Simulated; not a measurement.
MnAu:

```
Au Mn
1.0
     3.18872    0.00000    0.00000
     0.00000    3.18872    0.00000
     0.00000    0.00000    3.30986
Au Mn
1 1
Cartesian
  0.0000 0.0000 0.0000
  1.5944 1.5944 1.6549
```

The cell comes from a database or a generator and needn't be the stable form of this composition.

- Program: an electronic-structure code
- Task: single point
- Functional: PBE
- Potentials or basis: all-electron LAPW, scalar-relativistic
- Cutoff: 248 eV (chosen from the basis error)
- Basis error allowed: 0.001 eV/atom
- k mesh: 8 × 8 × 8
- Occupations: fermi-dirac, width 0.05 eV
- Spin: collinear spin, ferromagnetic start
- Starting moments: [0.0, 4.0] μB

On this cell: pressure -1.5 GPa; largest force under 0.003 eV/Å; net moment 4.11 μB per cell; site moments Au +0.06; Mn +4.00 μB; band gap on the k mesh none (metal or under the smearing width).

The same run follows on a disturbed copy (atoms moved at random, drawn with an rms of 0.05 Å):

```xyz
2
Lattice="3.1887 0.0000 0.0000 0.0000 3.1887 0.0000 0.0000 0.0000 3.3099" Properties=species:S:1:pos:R:3 pbc="T T T"
Au   -0.0587   -0.0205    0.0332
Mn    1.5909    1.5994    1.6663
```

Problem. What does the disturbed cell give?

Solution. The energy (extrapolated to zero smearing) moves by +3.9 meV/atom; pressure -1.3 GPa; largest force 0.242 eV/Å; net moment 4.11 μB per cell; site moments Au +0.06; Mn +3.99 μB; band gap on the k mesh none (metal or under the smearing width).

Forces on the atoms (eV/Å):
```
Au   0.204  0.095 -0.088
Mn  -0.204 -0.095  0.088
```

Stress tensor (GPa, compression positive):
```
-1.11  0.10 -0.09
 0.10 -1.03 -0.04
-0.09 -0.04 -1.68
```

Timing: of two timed runs behind this (PBE single point; inputs of 2 atoms), the shorter needed 38 s of wall time and the longer 3.1 min, on 2 threads of Intel Xeon Platinum 8488C (Sapphire Rapids) or Intel Xeon at 2.7 GHz. Launch command: `dft run input.yaml --threads 2 --pin off --max-ram 6144MiB --backend cpu --events-out ev --progress --plain --runs-dir out`. The hosts were shared with other jobs. The program was a development build.
